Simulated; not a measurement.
# Cu (Fm-3m): a series of runs

Aim: see how the results for Cu move with the level of theory and the settings. Levels: revPBE, BLYP, PBE. Tasks: relaxation of cell and atoms, single point.

Everything below comes from runs of the program. Logs are shortened: lines on timing, memory, paths and dates and some standing lists are left out, and cuts for length are marked.

## (1) Starting point

The structure is cubic, space group Fm-3m (No. 225). Conventional cell: a = 3.615 Å, b = 3.615 Å, c = 3.615 Å, α = 90.00°, β = 90.00°, γ = 90.00°. Around Cu (site symmetry m-3m) lie 12 Cu at 2.56 Å.

## (2) Relaxation of cell and atoms, revPBE

Input file input.yaml:

```yaml
crystal:
  lattice:
    - [0.0, 1.8075, 1.8075]
    - [1.8075, 0.0, 1.8075]
    - [1.8075, 1.8075, 0.0]
  atoms:
    - { symbol: Cu, position: [0.0, 0.0, 0.0] }
hamiltonian:
  xc: revpbe
  pseudopotentials: { kind: paw }
kpoints:
  mp_grid: { grid: [13, 13, 13] }
scf:
  occupations: { method: fermi_dirac, width: 0.05 }
output:
  forces: true
  stress: true
  eigenvalues: true
  write_density: true
  write_potential: true
  elf: true
  volumetric_format: npy
relax:
  f_tol: 0.01
  max_steps: 40
  cell: { stress_tol: 0.05 }
```

Potentials or basis: built-in PAW.

Command:

```console
> dft run input.yaml --threads 2 --pin off --max-ram 5632MiB --backend cpu --events-out ev --progress --plain --runs-dir out
```

Output:

```text
Warning: RAYON_NUM_THREADS=2 ignored (pool sized by the plan → 2); use --threads N
Engine: dft, x86_64-unknown-linux-gnu
Pseudopotentials: kind: paw
Pseudopotential: Cu, paw, valence charge 19, recommended cutoff 420 eV (normal), Cu.paw
Functional definition: revPBE
  parameter kappa = 1.245
  parameter beta = 0.06672455060314922
  exchange = pbe_x(kappa = kappa, mu = beta*pi^2/3)
  correlation = pbe_c(beta = beta)
Crystal: 1 atoms, lattice volume = 11.810 Å³
Basis set: ecut = 420 eV, 259 PW (Γ), exchange–correlation on 36×36×36 points (8 copies of the dense FFT grid, shifted against one another)
Bands: 14, of which v1, the nominal top of the filled ones, is band 10 counted from 1 (9 counted from 0)
Symmetry: 48 space group operations
Space group: Fm-3m (ITA 225), of the structure as read, at distance tolerance 2.3e-5 Å
k-points: 84 of 2197
Non-local potential: Cu, projectors of the file, l = 0: 3, l = 1: 2, l = 2: 3, l = 3: 1
PAW form: soft (Blöchl's): semilocal exchange-correlation on the pseudo side does not see the compensation charge
PAW frozen core: Cu, regenerated for the run's functional, and the local potential with it (the file was generated under x = pbe(κ = 0.804, μ = 0.2195149727645171), c = pbe(β = 0.06672455060314922))
PAW one-centre angular grid: Cu, 590 points (default); XC on 64 Gauss nodes
Initial density: superposition of atomic densities (neutral atoms: chi_scale 0, normalization atom), corrected by the library's trained network
Initial wavefunctions: pseudopotential atomic-orbital guess
Functional: x = revpbe(κ = 1.245, μ = 0.2195149727645171), c = pbe(β = 0.06672455060314922)
SCF iter   1: F=—  HF=-6628.869455 eV  |F-HF|=—  |Δ(HF+E_count)|=         —  Δρ=6.62e-3  dr2=2.54e-3  ethr=1.77e-3  ⟨swp⟩=5.7  Hψ=5944  notcnv=0
preconditioner: auto → none  [insulator: Δε(μ)=0.203 eV  Ē_g=17.057 eV  σ=0.050 eV  W_gap=0.55  n_scr=0 (ndim 8)  ℏωp=35.8 eV  f_vac=0.000  D(μ)=0.32/eV (n_scr^D=0)  ε∞_Penn≈5.4]
SCF iter   2: F=—  HF=-6628.868994 eV  |F-HF|=—  |Δ(HF+E_count)|=   4.62e-4  Δρ=5.11e-4  dr2=1.35e-5  ethr=1.34e-5  ⟨swp⟩=2.9  Hψ=2489  notcnv=0  defer=8
SCF iter   3: F=—  HF=-6628.868999 eV  |F-HF|=—  |Δ(HF+E_count)|=   5.19e-6  Δρ=4.01e-4  dr2=6.04e-6  ethr=7.13e-8  ⟨swp⟩=2.2  Hψ=1949  notcnv=0  defer=8
SCF iter   4: F=—  HF=-6628.869008 eV  |F-HF|=—  |Δ(HF+E_count)|=   8.79e-6  Δρ=3.82e-5  dr2=4.96e-8  ethr=3.18e-8  ⟨swp⟩=2.1  Hψ=1376  notcnv=0  defer=8
iter 5 did not close the SCF: its close was put off for the readings that it lacked (scf_convergence_deferred on its scf_iter line)
SCF iter   5: F=-6628.869008 eV  HF=-6628.869008 eV  |F-HF|=1.76e-10  |Δ(HF+E_count)|=   1.09e-7  Δρ=2.05e-6  dr2=1.52e-10  ethr=2.61e-10  ⟨swp⟩=2.1  Hψ=1912  notcnv=0  defer=8
SCF iter   6: F=-6628.869008 eV  HF=-6628.869008 eV  |F-HF|=3.64e-12  |Δ(HF+E_count)|=  1.78e-10  Δρ=1.58e-7  dr2=9.93e-13  ethr=1.00e-12  ⟨swp⟩=4.5  Hψ=5464  notcnv=0
SCF 1 converged in 6 iterations: F = -6628.869008 eV  dr2 = 9.93e-13
relax step   1: F+E_penalty+E_count = -6628.86900769 eV  Δ(F+E_penalty+E_count) = +0.000e0 eV  max|allowed force component| = 0.000e0 eV/Å  Δτ_max = 0.0000 Å  P = +5.235 GPa  Ω = 11.810 Å³  (6 SCF iters, accepted)
Crystal: 1 atoms, lattice volume = 12.024 Å³
Initial density: handed on by an earlier stage of this run
Initial wavefunctions: those handed on with the density
iter 1 solved again at ethr=1.75e-5 eV; its pass at ethr=3.10e-3 eV (dr2=3.33e-3 eV) is discarded
SCF iter   1: F=—  HF=-6628.874718 eV  |F-HF|=—  |Δ(HF+E_count)|=         —  Δρ=6.59e-3  dr2=3.35e-3  ethr=1.75e-5  ⟨swp⟩=1.8  Hψ=7570  notcnv=0
preconditioner: auto → none  [insulator: Δε(μ)=0.204 eV  Ē_g=16.854 eV  σ=0.050 eV  W_gap=0.55  n_scr=0 (ndim 8)  ℏωp=35.5 eV  f_vac=0.000  D(μ)=0.32/eV (n_scr^D=0)  ε∞_Penn≈5.4]
SCF iter   2: F=—  HF=-6628.874029 eV  |F-HF|=—  |Δ(HF+E_count)|=   6.88e-4  Δρ=5.16e-4  dr2=2.06e-5  ethr=1.75e-5  ⟨swp⟩=2.5  Hψ=1659  notcnv=0
SCF iter   3: F=—  HF=-6628.874000 eV  |F-HF|=—  |Δ(HF+E_count)|=   2.96e-5  Δρ=3.75e-4  dr2=1.43e-5  ethr=1.08e-7  ⟨swp⟩=2.5  Hψ=1919  notcnv=0
SCF iter   4: F=—  HF=-6628.873996 eV  |F-HF|=—  |Δ(HF+E_count)|=   3.52e-6  Δρ=3.77e-5  dr2=4.47e-8  ethr=7.55e-8  ⟨swp⟩=2.1  Hψ=1646  notcnv=0
iter 5 did not close the SCF: its close was put off for the readings that it lacked (scf_convergence_deferred on its scf_iter line)
SCF iter   5: F=-6628.873996 eV  HF=-6628.873996 eV  |F-HF|=1.73e-11  |Δ(HF+E_count)|=   1.50e-7  Δρ=1.47e-6  dr2=1.60e-10  ethr=2.35e-10  ⟨swp⟩=2.0  Hψ=1986  notcnv=0
[... 42 lines left out ...]
SCF iter   1: F=—  HF=-6628.875993 eV  |F-HF|=—  |Δ(HF+E_count)|=         —  Δρ=1.65e-4  dr2=2.14e-6  ethr=1.12e-8  ⟨swp⟩=1.9  Hψ=7197  notcnv=0
preconditioner: auto → none  [insulator: Δε(μ)=0.199 eV  Ē_g=16.594 eV  σ=0.050 eV  W_gap=0.54  n_scr=0 (ndim 8)  ℏωp=35.2 eV  f_vac=0.000  D(μ)=0.32/eV (n_scr^D=0)  ε∞_Penn≈5.5]
SCF iter   2: F=—  HF=-6628.875992 eV  |F-HF|=—  |Δ(HF+E_count)|=   1.06e-6  Δρ=1.29e-5  dr2=1.47e-8  ethr=1.12e-8  ⟨swp⟩=2.2  Hψ=1616  notcnv=0
SCF iter   3: F=—  HF=-6628.875992 eV  |F-HF|=—  |Δ(HF+E_count)|=   1.52e-8  Δρ=9.37e-6  dr2=9.06e-9  ethr=7.74e-11  ⟨swp⟩=2.5  Hψ=1887  notcnv=0
iter 4 did not close the SCF: its close was put off for the readings that it lacked (scf_convergence_deferred on its scf_iter line)
SCF iter   4: F=-6628.875992 eV  HF=-6628.875992 eV  |F-HF|=6.18e-11  |Δ(HF+E_count)|=   2.10e-9  Δρ=9.36e-7  dr2=2.81e-11  ethr=4.77e-11  ⟨swp⟩=2.0  Hψ=1637  notcnv=0
iter 5 did not close the SCF: its close was put off for the readings that it lacked (scf_convergence_deferred on its scf_iter line)
SCF iter   5: F=-6628.875992 eV  HF=-6628.875992 eV  |F-HF|=1.82e-12  |Δ(HF+E_count)|=  8.55e-11  Δρ=3.84e-8  dr2=1.48e-13  ethr=1.00e-12  ⟨swp⟩=1.4  Hψ=1400  notcnv=0
SCF iter   6: F=-6628.875992 eV  HF=-6628.875992 eV  |F-HF|=2.73e-12  |Δ(HF+E_count)|=  1.82e-12  Δρ=3.54e-9  dr2=3.14e-16  ethr=1.00e-12  ⟨swp⟩=3.1  Hψ=4187  notcnv=0
SCF 6 converged in 6 iterations: F = -6628.875992 eV  dr2 = 3.14e-16
relax step   6: F+E_penalty+E_count = -6628.87599175 eV  Δ(F+E_penalty+E_count) = -5.747e-6 eV  max|allowed force component| = 0.000e0 eV/Å  Δτ_max = 0.0000 Å  P = -0.000 GPa  Ω = 12.254 Å³  energy of the carried Pulay correction = +4.749e-6 eV  (6 SCF iters, accepted)
iter 1 solved again at ethr=2.70e-10 eV; its pass at ethr=3.10e-3 eV (dr2=5.12e-8 eV) is discarded
SCF iter   1: F=—  HF=-6628.875992 eV  |F-HF|=—  |Δ(HF+E_count)|=         —  Δρ=3.30e-7  dr2=7.70e-12  ethr=2.70e-10  ⟨swp⟩=4.1  Hψ=10221  notcnv=0
preconditioner: auto → none  [insulator: Δε(μ)=0.199 eV  Ē_g=16.595 eV  σ=0.050 eV  W_gap=0.54  n_scr=0 (ndim 8)  ℏωp=35.2 eV  f_vac=0.000  D(μ)=0.32/eV (n_scr^D=0)  ε∞_Penn≈5.5]
iter 2 did not close the SCF: its close was put off for the readings that it lacked (scf_convergence_deferred on its scf_iter line)
SCF iter   2: F=-6628.875992 eV  HF=-6628.875992 eV  |F-HF|=1.00e-11  |Δ(HF+E_count)|=   6.21e-7  Δρ=3.31e-7  dr2=7.46e-12  ethr=1.00e-12  ⟨swp⟩=2.2  Hψ=1677  notcnv=0
iter 3 did not close the SCF: its close was put off for the readings that it lacked (scf_convergence_deferred on its scf_iter line)
SCF iter   3: F=-6628.875992 eV  HF=-6628.875992 eV  |F-HF|=3.64e-12  |Δ(HF+E_count)|=  2.73e-12  Δρ=1.57e-7  dr2=1.72e-12  ethr=1.00e-12  ⟨swp⟩=1.0  Hψ=1176  notcnv=0
iter 4 did not close the SCF: its close was put off for the readings that it lacked (scf_convergence_deferred on its scf_iter line)
SCF iter   4: F=-6628.875992 eV  HF=-6628.875992 eV  |F-HF|=1.82e-12  |Δ(HF+E_count)|=  1.82e-12  Δρ=9.59e-8  dr2=6.47e-13  ethr=1.00e-12  ⟨swp⟩=1.0  Hψ=1176  notcnv=0
iter 5 did not close the SCF: its close was put off for the readings that it lacked (scf_convergence_deferred on its scf_iter line)
SCF iter   5: F=-6628.875992 eV  HF=-6628.875992 eV  |F-HF|=0.00e0  |Δ(HF+E_count)|=  1.82e-12  Δρ=6.43e-8  dr2=2.90e-13  ethr=1.00e-12  ⟨swp⟩=1.0  Hψ=1176  notcnv=0
SCF iter   6: F=-6628.875992 eV  HF=-6628.875992 eV  |F-HF|=9.09e-13  |Δ(HF+E_count)|=    0.00e0  Δρ=3.47e-8  dr2=8.42e-14  ethr=1.00e-12  ⟨swp⟩=2.7  Hψ=3738  notcnv=0
SCF 7 converged in 6 iterations: F = -6628.875992 eV  dr2 = 8.42e-14
relax step   7: F+E_penalty+E_count = -6628.87599175 eV  Δ(F+E_penalty+E_count) = +4.547e-12 eV  max|allowed force component| = 0.000e0 eV/Å  Δτ_max = 0.0000 Å  P = -0.001 GPa  Ω = 12.254 Å³  stress off target by 7.17e-4 GPa  SCF on the basis re-selected at this cell (its energy is not comparable with the rows above)  (6 SCF iters)
basis re-selected at this cell: Δ(F+E_penalty+E_count) = +4.547e-12 eV, ΔP = -0.001 GPa vs the last step (what re-selecting the basis moved, of the pressure what is left beyond the Pulay correction that the steps carried, after the strain that the cell walked since its last selection, with what the two solves' SCF thresholds leave and, on support functions, any second-order correction that the steps lacked; it is no measure of the basis error at this ecutwfc). This SCF's stress stands 7.17e-4 GPa from its target on what of the cell is left free (relax.cell.stress_tol is 5.00e-2 GPa) and its largest allowed force component is 0.00e0 eV/Å (relax.f_tol is 1.00e-2 eV/Å): within both
SCF converged after 6 iterations
Free energy (F): -6628.875992 eV
Harris-Foulkes:  -6628.875992 eV  (|F-HF|=9.09e-13)
Internal energy: -6628.873240 eV  (E = F + TS)
E sigma→0 (E₀):  -6628.874616 eV
Entropy (-TS):   -0.002752 eV (-2.752 meV/atom)
Fermi energy:    16.267159 eV
--- Per-component energies (eV) ---
  E_band       = -370.774740
  E_kinetic    = 299.320147
  E_local      = -4118.400363  (includes V_loc(G=0)·N_el)
  E_nonlocal   = 389.988236
  E_hartree    = 1812.871729
  E_xc         = -89.292052
  E_vxc        = -115.085907  (∫ρ·V_xc dr)
  E_paw        = -1667.124254  (= ΣΔE_a)
  E_vpaw       = -452.340616  (= ΣTr[D̂ρ^β])
  E_aug_tail   = 0.000280  (compensation charges beyond the density's cutoff)
  E_ewald      = -3256.207009
  E_core_change = -0.029953  (= ΣΔE_core)
  E_smearing   = -0.002752  (= −TS)
  E_closure    = 0.000000  (closes the sum)
  Σ components = -6628.875992   (vs F -6628.875992, Δ=0.00e0)
--- Forces (eV/Å), atoms counted from 1 ---
  atom   1  Cu     0.00000000     0.00000000     0.00000000
  max |Σ_I F_I| component: 2.10e-30 eV/Å
--- Stress (GPa, compression-positive) ---
       -0.000717      -0.000000       0.000000
       -0.000000      -0.000717      -0.000000
        0.000000      -0.000000      -0.000717
  P = ⅓ Tr σ = -0.0007 GPa (-0.007 kbar)
--- Band table (eV; the first three rows and the last of 84) ---
  k-point 0: bands = ["-96.4998", "-53.7646", "-53.7646", "-53.7646", "6.9745", "13.2040", "13.2040", "13.2040", "13.9872", "13.9872", "38.3701", "40.6747", "40.6747", "40.6747"]
  k-point 1: bands = ["-96.4991", "-53.7699", "-53.7654", "-53.7654", "7.1843", "13.1613", "13.2420", "13.2420", "13.9729", "13.9729", "36.8161", "39.1420", "40.0632", "40.0632"]
  k-point 2: bands = ["-96.4972", "-53.7846", "-53.7676", "-53.7676", "7.7999", "13.0566", "13.3243", "13.3243", "13.9597", "13.9597", "32.9847", "38.7745", "39.1534", "39.1534"]
  k-point 83: bands = ["-96.4847", "-53.8302", "-53.8227", "-53.7994", "12.1476", "12.5947", "12.8228", "13.9625", "14.6374", "20.8469", "22.7711", "24.6753", "25.0844", "42.6710"]
--- Relaxed structure (5 steps of the walk, 5 accepted, 2 SCFs on fresh bases) ---
  F+E_penalty+E_count = -6628.87599175 eV   max|allowed force component| = 0.000e0 eV/Å   (the final SCF, on the basis selected at the relaxed cell)
  cell:  # Å, volume = 12.2538 Å³
    - [5.612869244499061e-35, 1.8298406824294116, 1.8298406824294116]
    - [1.8298406824294116, 5.1750023257844705e-36, 1.8298406824294116]
    - [1.8298406824294116, 1.8298406824294116, 6.050754289063513e-35]
  atoms:
    - { symbol: Cu, position: [0.0, 0.0, 0.0] }
```

Wall time 2.2 s (2 threads of Intel Xeon 6975P-C (Granite Rapids), shared host); peak memory 0.35 GiB.

What came out:

- Free energy: -6628.8760 eV
- Relaxed volume: 12.25 Å³/atom
- Relaxed cell: a = 2.588 Å, b = 2.588 Å, c = 2.588 Å, α = 60.00°, β = 60.00°, γ = 60.00°
- Space group after relaxing (to 0.05 Å): Fm-3m (No. 225)
- Energy gained by relaxing: 7.0 meV/atom
- Ionic steps: 7
- Pressure after relaxing: 0.0 GPa
- Band gap on the k mesh: none (metal or under the smearing width)

The path:
```csv
step,energy change (eV),largest force (eV/Å),volume (Å³)
1,0.0000,0.0000,11.81
2,-0.0050,0.0000,12.02
3,-0.0066,0.0000,12.24
4,-0.0066,0.0000,12.26
5,-0.0070,0.0000,12.26
6,-0.0070,0.0000,12.25
7,-0.0070,0.0000,12.25
```

Final structure:
```xyz
1
Lattice="0.0000 1.8298 1.8298 1.8298 0.0000 1.8298 1.8298 1.8298 0.0000" Properties=species:S:1:pos:R:3 pbc="T T T"
Cu    0.0000    0.0000    0.0000
```

Caveat: the plane-wave basis is chosen anew once the cell has moved, so the energies of steps on either side of that aren't comparable; the PAW data sets come from PBE, with cores solved anew for the run's functional, which leaves a small shift of forces and pressure.

(Continued in part 2 of 2.)
